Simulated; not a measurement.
Crystal: LaCu2.

```xyz
3
Lattice="4.3450 0.0000 0.0000 -2.1725 3.7629 0.0000 0.0000 0.0000 3.8190" Properties=species:S:1:pos:R:3 pbc="T T T"
La    0.0000    0.0000    0.0000
Cu    2.1725    1.2543    1.9095
Cu    0.0000    2.5086    1.9095
```

| Quantity | Value |
| --- | --- |
| Program | unnamed code |
| Task | relaxation of cell and atoms |
| Functional | PBEsol |
| Dispersion | D3(BJ)-ATM |
| Potentials or basis | built-in PAW |
| Cutoff | 420 eV (not typed: the program's choice for these potentials) |
| k mesh | 7 × 7 × 7 |
| Occupations | fermi-dirac, width 0.05 eV |
| Spin | no spin polarisation |

At the start: volume 20.81 Å³/atom.

**Question.** Where does the relaxation end?

**Answer.** It ends after 6 steps and the volume is 18.91 Å³/atom (-9.1 %); space group P6/mmm (No. 191, to 0.05 Å).

Step by step:
| step | energy change (eV) | largest force (eV/Å) | volume (Å³) |
| --- | --- | --- | --- |
| 1 | 0.0000 | 0.0000 | 62.44 |
| 2 | -0.1264 | 0.0000 | 56.21 |
| 3 | -0.1271 | 0.0000 | 56.69 |
| 4 | -0.1273 | 0.0000 | 56.70 |
| 5 | -0.1274 | 0.0000 | 56.73 |
| 6 | -0.1259 | 0.0000 | 56.73 |

Final structure:
```yaml
crystal:
  lattice:
    - [4.22242, 0.00000, 0.00000]
    - [-2.11121, 3.65672, 0.00000]
    - [0.00000, 0.00000, 3.67414]
  atoms:
    - { symbol: La, position: [0.00000, 0.00000, 0.00000] }
    - { symbol: Cu, position: [0.66667, 0.33333, 0.50000] }
    - { symbol: Cu, position: [0.33333, 0.66667, 0.50000] }
```

Caveat: the plane-wave basis is chosen anew once the cell has moved, so the energies of steps on either side of that aren't comparable; pairwise dispersion overbinds metals, which lowers pressure and volume; the PAW data sets come from PBE, with cores solved anew for the run's functional, which leaves a small shift of forces and pressure.

Timing: the run behind this (3 atoms in its input) took 16 s (wall time) on 2 threads of Arm Neoverse V1, with a peak memory of 0.39 GiB. Launch command: `dft run input.yaml --threads 2 --pin off --max-ram 5632MiB --backend cpu --events-out ev --progress --plain --runs-dir out`. The host was shared, and the program was a development build.
